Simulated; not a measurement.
# MnNi3 (Pm-3m): further runs, part 2 of 2

Earlier steps stand in the parts before.

### 4 Relaxation of cell and atoms, PBEsol, collinear spin, ferromagnetic start, target pressure 10 GPa, at which the enthalpy is minimised

File input.yaml:

```yaml
crystal:
  lattice:
    - [3.593, 0.0, 0.0]
    - [0.0, 3.593, 0.0]
    - [0.0, 0.0, 3.593]
  atoms:
    - { symbol: Ni, position: [0.5, 0.5, 0.0], spin: 1.0 }
    - { symbol: Ni, position: [0.5, 0.0, 0.5], spin: 1.0 }
    - { symbol: Ni, position: [0.0, 0.5, 0.5], spin: 1.0 }
    - { symbol: Mn, position: [0.0, 0.0, 0.0], spin: 4.0 }
kpoints:
  mp_grid: { grid: [7, 7, 7] }
scf:
  occupations: { method: fermi_dirac, width: 0.05 }
hamiltonian:
  xc: pbesol
  pseudopotentials: { kind: all_electron, lapw: { basis_error: 0.002 } }
magnetization:
  spin_polarized: true
output:
  forces: true
  stress: true
relax:
  f_tol: 0.02
  max_steps: 60
  cell: { p_target: 10 }
```

Potentials or basis: all-electron LAPW, scalar-relativistic.

Command:

```bash
dft run input.yaml --threads 4 --pin off --max-ram 12288MiB --backend cpu --events-out ev --progress --plain --runs-dir out
```

What it wrote:

```text
Warning: RAYON_NUM_THREADS=4 ignored (pool sized by the plan → 4); use --threads N
The last accepted step is kept in <dir> (removed where the run ends without a failure and the disk answers)
LAPW: plane waves up to 8.781 Å⁻¹, error target 2.0e-3 eV per atom; small_component_spin mean_spin; Mn in spheres of 1.232 Å, 15 of its electrons in bands, Dirac shells []; Ni in spheres of 1.232 Å, 18 of its electrons in bands, Dirac shells [] (how accurate: hamiltonian.pseudopotentials.lapw.basis_error, Limitations)
Engine: dft, aarch64-unknown-linux-gnu
Pseudopotentials: kind: all_electron
Pseudopotential: Ni, LAPW, valence charge 18, lapw/all_electron/scalar/gaussian/Ni, Koelling and Harmon's equation, gaussian nucleus
Pseudopotential: Mn, LAPW, valence charge 15, lapw/all_electron/scalar/gaussian/Mn, Koelling and Harmon's equation, gaussian nucleus
Functional definition: PBEsol
  exchange = pbesol_x
  correlation = pbesol_c
Crystal: 4 atoms, lattice volume = 46.384 Å³
Basis set: ecut = 293.79623631571275 eV, 515 PW (Γ), exchange–correlation at level 2
Bands: 46, of which v1, the nominal top of the filled ones, is band 35 counted from 1 (34 counted from 0)
Symmetry: 48 space group operations
Space group: Pm-3m (ITA 221), of the structure as read, at distance tolerance 3.6e-5 Å
Magnetic group: BNS 221.92 (UNI 1594), of the structure as read, at distance tolerance 3.6e-5 Å
k-points: 20 of 343
Non-local potential: Ni, projectors of the file, none
Non-local potential: Mn, projectors of the file, none
Initial density: superposition of atomic densities (chi_scale 0.1, normalization cell)
Starting moments: Σ|m| = 7 μB on 4 of 4 sites
Initial wavefunctions: plane waves of lowest kinetic energy (no species holds an atomic orbital)
Functional: x = pbesol(κ = 0.804, μ = 0.12345679012345678), c = pbesol(β = 0.046)
iter 1 solved again at ethr=1.87e-4 eV; its pass at ethr=1.00e-1 eV (dr2=1.29e-1 eV) is discarded
SCF iter   1: F=—  HF=-155542.363995 eV  |F-HF|=—  |Δ(HF+E_count)|=         —  Δρ=1.88e-2 (↑1.78e-2 ↓1.88e-2)  dr2=1.29e-1  dr2_m=1.23e-1  M=5.484 μB ∫|m|=5.745 μB  β_m=0.30  ethr=1.87e-4  ⟨swp⟩=2.7  Hψ=12998  notcnv=0
Mixer restart at iter 1: flushing history
preconditioner: auto → Kerker (q_TF=auto, 2.915 Å⁻¹)  [metal: Δε(μ)=0.016 eV  Ē_g=9.227 eV  σ=0.050 eV  W_gap=0.08  n_scr=18 (ndim 8)  ℏωp=33.2 eV  f_vac=0.000  D(μ)=4.18/eV (n_scr^D=56)]
spin=Collinear: Kerker preconditioning applied to the charge; magnetization (m = ρ↑ − ρ↓) channel mixes plain (no charge-response kernel on spin).
SCF iter   2: F=—  HF=-155542.646532 eV  |F-HF|=—  |Δ(HF+E_count)|=         —  Δρ=1.96e-2 (↑1.96e-2 ↓1.92e-2)  dr2=4.41e-2  dr2_m=1.53e-1  M=4.911 μB ∫|m|=5.185 μB  β_m=0.30  ethr=1.87e-4  ⟨swp⟩=2.0  Hψ=5387  notcnv=0
Mixer restart at iter 2: flushing history
SCF iter   3: F=—  HF=-155542.651732 eV  |F-HF|=—  |Δ(HF+E_count)|=   5.20e-3  Δρ=1.38e-2 (↑1.38e-2 ↓1.38e-2)  dr2=2.72e-2  dr2_m=7.69e-2  M=4.889 μB ∫|m|=5.197 μB  β_m=0.64  ethr=6.39e-5  ⟨swp⟩=2.0  Hψ=5114  notcnv=0
SCF iter   4: F=—  HF=-155542.679553 eV  |F-HF|=—  |Δ(HF+E_count)|=   2.78e-2  Δρ=2.65e-3 (↑2.65e-3 ↓1.75e-3)  dr2=4.09e-3  dr2_m=1.04e-3  M=4.777 μB ∫|m|=5.176 μB  β_m=0.48  ethr=3.94e-5  ⟨swp⟩=2.6  Hψ=5423  notcnv=0
SCF iter   5: F=—  HF=-155542.666996 eV  |F-HF|=—  |Δ(HF+E_count)|=         —  Δρ=1.17e-3 (↑1.15e-3 ↓1.17e-3)  dr2=3.76e-3  dr2_m=8.87e-5  M=4.795 μB ∫|m|=5.199 μB  β_m=0.54  ethr=5.93e-6  ⟨swp⟩=2.5  Hψ=5125  notcnv=0
the basis was enlarged: its passes take 1.3 MiB over the memory plan, 4 of 4 planned eigensolver slots
SCF iter   6: F=—  HF=-155542.666875 eV  |F-HF|=—  |Δ(HF+E_count)|=   1.21e-4  Δρ=6.09e-4 (↑5.30e-4 ↓6.09e-4)  dr2=4.31e-4  dr2_m=4.32e-5  M=4.814 μB ∫|m|=5.226 μB  β_m=0.63  ethr=5.45e-6  ⟨swp⟩=2.0  Hψ=5084  notcnv=0
SCF iter   7: F=—  HF=-155542.667299 eV  |F-HF|=—  |Δ(HF+E_count)|=   4.24e-4  Δρ=7.04e-4 (↑7.04e-4 ↓5.63e-4)  dr2=1.22e-3  dr2_m=2.30e-5  M=4.802 μB ∫|m|=5.216 μB  β_m=0.65  ethr=6.25e-7  ⟨swp⟩=2.0  Hψ=5084  notcnv=0
SCF iter   8: F=—  HF=-155542.667252 eV  |F-HF|=—  |Δ(HF+E_count)|=   4.68e-5  Δρ=2.64e-4 (↑2.64e-4 ↓1.73e-4)  dr2=1.55e-4  dr2_m=3.54e-6  M=4.812 μB ∫|m|=5.232 μB  β_m=0.79  ethr=6.25e-7  ⟨swp⟩=2.0  Hψ=5084  notcnv=0
[... 60 lines left out ...]
SCF iter  10: F=-155542.761463 eV  HF=-155542.761463 eV  |F-HF|=3.06e-9  |Δ(HF+E_count)|=   7.10e-9  Δρ=7.91e-7 (↑5.02e-7 ↓7.91e-7)  dr2=9.65e-10  dr2_m=4.81e-11  M=4.333 μB ∫|m|=4.653 μB  ethr=3.45e-12  ⟨swp⟩=2.0  Hψ=5082  notcnv=0
SCF 4 converged in 10 iterations: F = -155542.761463 eV  dr2 = 9.65e-10
relax step   4: F+E_penalty+E_count = -155542.76146338 eV  Δ(F+E_penalty+E_count) = -3.249e-2 eV  max|allowed force component| = 5.818e-30 eV/Å  Δτ_max = 0.0000 Å  P = +9.954 GPa  Ω = 41.189 Å³  (10 SCF iters, accepted)
iter 1 solved again at ethr=1.00e-12 eV; its pass at ethr=1.00e-1 eV (dr2=9.36e-12 eV) is discarded
SCF iter   1: F=—  HF=-155542.761466 eV  |F-HF|=—  |Δ(HF+E_count)|=         —  Δρ=1.65e-7 (↑1.50e-7 ↓1.65e-7)  dr2=1.67e-11  dr2_m=7.30e-12  M=4.333 μB ∫|m|=4.653 μB  β_m=0.65  ethr=2.68e-12 (applied; sched 1.00e-12)  ⟨swp⟩=6.3  Hψ=9582  notcnv=0
preconditioner: auto → none  [metal: Δε(μ)=0.019 eV  Ē_g=10.008 eV  σ=0.050 eV  W_gap=0.09  n_scr=6 (ndim 8)  ℏωp=35.2 eV  f_vac=0.000  D(μ)=4.26/eV (n_scr^D=56)]
SCF iter   2: F=—  HF=-155542.761466 eV  |F-HF|=—  |Δ(HF+E_count)|=   6.55e-9  Δρ=8.84e-8 (↑8.84e-8 ↓4.93e-8)  dr2=3.37e-12  dr2_m=1.57e-12  M=4.333 μB ∫|m|=4.653 μB  β_m=0.52  ethr=2.41e-12 (applied; sched 1.00e-12)  ⟨swp⟩=2.0  Hψ=5082  notcnv=0
SCF iter   3: F=-155542.761466 eV  HF=-155542.761466 eV  |F-HF|=2.62e-10  |Δ(HF+E_count)|=   1.19e-9  Δρ=3.01e-7 (↑1.70e-7 ↓3.01e-7)  dr2=1.26e-10  dr2_m=6.46e-12  M=4.333 μB ∫|m|=4.653 μB  ethr=2.41e-12 (applied; sched 1.00e-12)  ⟨swp⟩=2.0  Hψ=5082  notcnv=0
SCF 5 converged in 3 iterations: F = -155542.761466 eV  dr2 = 1.26e-10
relax step   5: F+E_penalty+E_count = -155542.76146553 eV  Δ(F+E_penalty+E_count) = -2.147e-6 eV  max|allowed force component| = 4.470e-30 eV/Å  Δτ_max = 0.0000 Å  P = +9.954 GPa  Ω = 41.189 Å³  stress off target by 4.64e-2 GPa  SCF on the basis re-selected at this cell (its energy is not comparable with the rows above)  (3 SCF iters)
basis re-selected at this cell: Δ(F+E_penalty+E_count) = -2.147e-6 eV, ΔP = +0.000 GPa vs the last step (what re-selecting the basis moved, after the strain that the cell walked since its last selection, with what the two solves' SCF thresholds leave and, on support functions, any second-order correction that the steps lacked; it is no measure of the basis error at this ecutwfc). This SCF's stress stands 4.64e-2 GPa from its target on what of the cell is left free (relax.cell.stress_tol is 5.00e-2 GPa) and its largest allowed force component is 4.47e-30 eV/Å (relax.f_tol is 2.00e-2 eV/Å): within both
SCF converged after 3 iterations
Magnetization: 4.3330 μB (36.6665 up, 32.3335 down)
Absolute magnetization: 4.6529 μB (∫|ρ↑−ρ↓|)
Spin contamination: 0.1257 ħ² per cell (⟨S²⟩ above its minimum at these occupations)
Per-site moments (μB) at R_I (Å): [(0.4877359733538693, 1.1843725107973315), (0.4877359733538693, 1.1843725107973315), (0.4877359733538693, 1.1843725107973315), (2.894535918523939, 1.1843725107973317)]
Free energy (F): -155542.761466 eV
Harris-Foulkes:  -155542.761466 eV  (|F-HF|=2.62e-10)
Internal energy: -155542.726436 eV  (E = F + TS)
E sigma→0 (E₀):  -155542.743951 eV
Entropy (-TS):   -0.035029 eV (-8.757 meV/atom)
Fermi energy:    20.022058 eV
--- Per-component energies (eV) ---
  E_band       = -917.314501
  E_kinetic    = 157919.443662
  E_xc         = -6482.397249
  E_electrostatic = -306979.772849  (all electrons and nuclei)
  E_smearing   = -0.035029  (= −TS)
  E_closure    = 0.000000  (closes the sum)
  E_atoms      = -155508.997342  (free atoms, spherical and without spin; not in F)
  Σ components = -155542.761466   (vs F -155542.761466, Δ=0.00e0)
  Basis errors (estimates in eV, not in F): energy 6.1e-4 per atom: plane waves 4.5e-4 (2.5e-4 summed), levels above the bands 3.0e-114, relativity 2.2e-8, radial functions 1.6e-4, core shells 7.9e-8; eigenvalues (radial functions only) 1.2e-6; not estimated: angular momenta, meshes, grids; target (lapw.basis_error) 2.0e-3; muffin-tin radii Mn 1.184 Å, Ni 1.184 Å
--- Forces (eV/Å), atoms counted from 1 ---
  atom   1  Ni     0.00000000    -0.00000000    -0.00000000
  atom   2  Ni     0.00000000     0.00000000     0.00000000
  atom   3  Ni     0.00000000     0.00000000    -0.00000000
  atom   4  Mn     0.00000000     0.00000000     0.00000000
  max |Σ_I F_I| component: 7.63e-30 eV/Å
--- Stress (GPa, compression-positive) ---
        9.953575      -0.000000       0.000000
       -0.000000       9.953575      -0.000000
        0.000000      -0.000000       9.953575
  P = ⅓ Tr σ = 9.9536 GPa (99.536 kbar)
--- Relaxed structure (4 steps of the walk, 4 accepted, 1 SCFs on fresh bases) ---
  F+E_penalty+E_count = -155542.76146553 eV   max|allowed force component| = 4.470e-30 eV/Å   (the final SCF, on the basis selected at the relaxed cell)
  cell:  # Å, volume = 41.1893 Å³
    - [3.4535168920211357, -4.975319023000358e-34, 1.1555579666323415e-33]
    - [7.864213939581212e-34, 3.4535168920211357, 0.0]
    - [1.1555579666323415e-33, 0.0, 3.453516892021136]
  atoms:
    - { symbol: Ni, position: [0.49999999999999994, 0.49999999999999994, 3.350142541725684e-36] }
    - { symbol: Ni, position: [0.49999999999999994, 2.7917854514346133e-37, 0.5] }
    - { symbol: Ni, position: [3.5734853778407354e-35, 0.49999999999999994, 0.5] }
    - { symbol: Mn, position: [-3.015128287553107e-35, 2.512606906294047e-36, -2.2334283611505772e-36] }
```

Wall time 45 s (4 threads of Arm Neoverse V2, shared host); peak memory 0.59 GiB.

Results:

```
Free energy                                            : -155542.7615 eV
Relaxed volume                                         : 10.30 Å³/atom
Relaxed cell                                           : a = 3.454 Å, b = 3.454 Å, c = 3.454 Å, α = 90.00°, β = 90.00°, γ = 90.00°
Space group after relaxing (to 0.05 Å)                 : Pm-3m (No. 221)
Energy change on relaxing (the enthalpy is what falls) : -23.6 meV/atom
Ionic steps                                            : 5
Pressure after relaxing                                : 10.0 GPa
Net moment                                             : 4.33 μB per cell
Absolute moment                                        : 4.65 μB per cell
Site moments                                           : Ni +0.49; Mn +2.89 μB
```

The path:
```
step  energy change (eV)  largest force (eV/Å)  volume (Å³)
   1              0.0000                0.0000        46.38
   2             -0.1482                0.0000        42.97
   3             -0.0617                0.0000        40.73
   4             -0.0942                0.0000        41.19
   5             -0.0942                0.0000        41.19
```

Final structure:
```
CELL_PARAMETERS angstrom
3.45352 0.00000 0.00000
0.00000 3.45352 0.00000
0.00000 0.00000 3.45352
ATOMIC_POSITIONS crystal
Ni 0.50000 0.50000 0.00000
Ni 0.50000 0.00000 0.50000
Ni 0.00000 0.50000 0.50000
Mn 0.00000 0.00000 0.00000
```

### 5 Relaxation of cell and atoms, PBEsol, collinear spin, ferromagnetic start, target pressure 20 GPa, at which the enthalpy is minimised

input.yaml: that of step 4 with these lines changed.

```diff
@@ -25,2 +25,2 @@
   max_steps: 60
-  cell: { p_target: 10 }
+  cell: { p_target: 20 }
```

Command:

```bash
dft run input.yaml --threads 4 --pin off --max-ram 12288MiB --backend cpu --events-out ev --progress --plain --runs-dir out
```

It took 51 s on 4 threads of Arm Neoverse V2, shared host; peak memory 0.59 GiB.

The run converged. Its results:

| Property | Result |
| --- | --- |
| Free energy | -155542.6263 eV |
| Relaxed volume | 9.93 Å³/atom |
| Relaxed cell | a = 3.412 Å, b = 3.412 Å, c = 3.412 Å, α = 90.00°, β = 90.00°, γ = 90.00° |
| Space group after relaxing (to 0.05 Å) | Pm-3m (No. 221) |
| Energy change on relaxing (the enthalpy is what falls) | +10.2 meV/atom |
| Ionic steps | 6 |
| Pressure after relaxing | 20.0 GPa |
| Net moment | 4.16 μB per cell |
| Absolute moment | 4.45 μB per cell |
| Site moments | Ni +0.46; Mn +2.79 μB |

The path:
| step | energy change (eV) | largest force (eV/Å) | volume (Å³) |
| --- | --- | --- | --- |
| 1 | 0.0000 | 0.0000 | 46.38 |
| 2 | -0.1138 | 0.0000 | 41.54 |
| 3 | 0.1200 | 0.0000 | 39.16 |
| 4 | 0.0356 | 0.0000 | 39.77 |
| 5 | 0.0409 | 0.0000 | 39.73 |
| 6 | 0.0409 | 0.0000 | 39.73 |

Final structure:
```
Ni Mn
1.0
     3.41215    0.00000    0.00000
     0.00000    3.41215    0.00000
     0.00000    0.00000    3.41215
Ni Mn
3 1
Direct
  0.50000 0.50000 0.00000
  0.50000 0.00000 0.50000
  0.00000 0.50000 0.50000
  0.00000 0.00000 0.00000
```

### 6 Relaxation of cell and atoms, PBEsol, collinear spin, ferromagnetic start, target pressure 30 GPa, at which the enthalpy is minimised

input.yaml: that of step 5 with these lines changed.

```diff
@@ -25,2 +25,2 @@
   max_steps: 60
-  cell: { p_target: 20 }
+  cell: { p_target: 30 }
```

Potentials or basis: all-electron LAPW, scalar-relativistic.

Command:

```bash
dft run input.yaml --threads 4 --pin off --max-ram 12288MiB --backend cpu --events-out ev --progress --plain --runs-dir out
```

Wall time 54 s (4 threads of Arm Neoverse V2, shared host); peak memory 0.59 GiB.

Results (log left out):

```yaml
Free_energy: -155542.4374 eV
Relaxed_volume: 9.63 Å³/atom
Relaxed_cell: a = 3.377 Å, b = 3.377 Å, c = 3.377 Å, α = 90.00°, β = 90.00°, γ = 90.00°
Space_group_after_relaxing_to_0.05_Å: Pm-3m (No. 221)
Energy_change_on_relaxing_the_enthalpy_is_what_falls: +57.5 meV/atom
Ionic_steps: 6
Pressure_after_relaxing: 30.0 GPa
Net_moment: 4.00 μB per cell
Absolute_moment: 4.26 μB per cell
Site_moments: Ni +0.44; Mn +2.69 μB
```

Step by step:
| step | energy change (eV) | largest force (eV/Å) | volume (Å³) |
| --- | --- | --- | --- |
| 1 | 0.0000 | 0.0000 | 46.38 |
| 2 | -0.0072 | 0.0000 | 40.15 |
| 3 | 0.3499 | 0.0000 | 37.92 |
| 4 | 0.2223 | 0.0000 | 38.55 |
| 5 | 0.2299 | 0.0000 | 38.51 |
| 6 | 0.2299 | 0.0000 | 38.51 |

Final structure:
```
Ni Mn
1.0
     3.37692    0.00000    0.00000
     0.00000    3.37692    0.00000
     0.00000    0.00000    3.37692
Ni Mn
3 1
Direct
  0.50000 0.50000 0.00000
  0.50000 0.00000 0.50000
  0.00000 0.50000 0.50000
  0.00000 0.00000 0.00000
```

Caveat: the volume moved by over 15 %.

### 7 Summary

| cell | pressure (GPa) | moment (μB) |
| --- | --- | --- |
| relaxed | 0.0 | 4.52 |
| relaxed to 5 GPa | 5.0 | 4.42 |
| relaxed to 10 GPa | 10.0 | 4.33 |
| relaxed to 20 GPa | 20.0 | 4.16 |
| relaxed to 30 GPa | 30.0 | 4.00 |

Alike in all rows: task relaxation of cell and atoms; level PBEsol; potentials or basis all-electron LAPW, scalar-relativistic; spin collinear, ferromagnetic start; k mesh 7 × 7 × 7; smearing fermi-dirac 0.05 eV; basis error allowed 0.002 eV/atom.

Caveats: the volume moved by over 15 % (some runs).

Compare energies only between runs with the same functional and basis.
